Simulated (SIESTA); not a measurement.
TiPd:

```xyz
2
Lattice="3.1800 0.0000 0.0000 0.0000 3.1800 0.0000 0.0000 0.0000 3.1800" Properties=species:S:1:pos:R:3 pbc="T T T"
Pd    0.0000    0.0000    0.0000
Ti    1.5900    1.5900    1.5900
```

* Program: SIESTA 5.4.2
* Task: relaxation of cell and atoms
* Functional: PBEsol
* Potentials or basis: PseudoDojo 0.4 standard (PBEsol files)
* Basis: DZP (energy shift 0.003 Ry; two zetas on semicore shells)
* Grid cutoff: 1200 Ry
* Energy shift: 0.003 Ry
* k mesh: 6 × 6 × 6
* Occupations: fermi-dirac, width 0.05 eV
* Spin: no spin polarisation

At the start: pressure -7.2 GPa; volume 16.08 Å³/atom.

**Question.** Where does the relaxation end?

**Answer.** Over 5 steps the energy falls by 17.3 meV/atom and the volume is 15.36 Å³/atom (-4.5 %); space group Pm-3m (No. 221, to 0.05 Å).

Step by step:
| step | energy change (eV) | largest force (eV/Å) | pressure (GPa) | volume (Å³) |
| --- | --- | --- | --- | --- |
| 1 | 0.0000 | 0.0000 | -7.22 | 32.16 |
| 2 | -0.0051 | 0.0000 | -6.70 | 32.04 |
| 3 | -0.0346 | 0.0000 | 0.52 | 30.63 |
| 4 | -0.0346 | 0.0000 | -0.15 | 30.76 |
| 5 | -0.0346 | 0.0000 | 0.04 | 30.72 |

Final structure:
```cif
data_structure
_symmetry_space_group_name_H-M 'P 1'
_symmetry_Int_Tables_number 1
_cell_length_a 3.1319
_cell_length_b 3.1319
_cell_length_c 3.1319
_cell_angle_alpha 90.000
_cell_angle_beta 90.000
_cell_angle_gamma 90.000
_cell_volume 30.72
loop_
_atom_site_label
_atom_site_type_symbol
_atom_site_fract_x
_atom_site_fract_y
_atom_site_fract_z
_atom_site_occupancy
Pd1 Pd 0.00000 0.00000 0.00000 1
Ti1 Ti 0.50000 0.50000 0.50000 1
```

Caveat: the basis of atomic orbitals isn't converged, which shifts pressures, moduli and gaps.

Run time: the PBEsol cell relaxation behind this (2 atoms in its input) needed 6.6 min of wall time on one thread of Intel Xeon 6975P-C (Granite Rapids). Command: `siesta < TiPd.fdf > TiPd.out 2>&1`. The host was shared with other jobs.
